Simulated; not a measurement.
The system is ZrO2.

```
Zr O
1.0
    -2.00760    2.00760    5.34589
     2.00760   -2.00760    5.34589
     2.00760    2.00760   -5.34589
Zr O
2 4
Cartesian
  0.0000 2.0076 2.6729
  0.0000 0.0000 0.0000
  0.0000 2.0076 0.5174
  0.0000 2.0076 4.8285
  0.0000 0.0000 2.1555
  0.0000 0.0000 8.5362
```

Measurements of this composition are mostly on another form, of space group No. 14.

Base run:

| Property | Result |
| --- | --- |
| Program | unnamed code |
| Functional | LDA |
| Potentials or basis | all-electron LAPW, scalar-relativistic |
| Cutoff | 326 eV (chosen from the basis error) |
| Basis error allowed | 0.002 eV/atom |
| k mesh | 9 × 9 × 9 |
| Occupations | fermi-dirac, width 0.05 eV |
| Spin | no spin polarisation |

Its results: band gap on the k mesh 3.83 eV, indirect (least direct gap 4.05 eV); pressure -6.3 GPa; largest force 0.157 eV/Å.

Question: The run is repeated on the same cell with these changes: functional from LDA to PBEsol. What comes out?

Answer: Band gap on the k mesh 3.87 eV, indirect (least direct gap 4.08 eV); pressure -2.4 GPa; largest force 0.078 eV/Å.

PBEsol binds less tightly than LDA, so the same cell stands under more pressure.

Wall time of the runs with 6 atoms in the input: LDA band structure, 16 s; PBEsol band structure, 17 s. They ran on 4 threads of Intel Xeon 6975P-C (Granite Rapids). Each time covers all that its run computed. The hosts were shared, so the times are rough. The program was a development build.
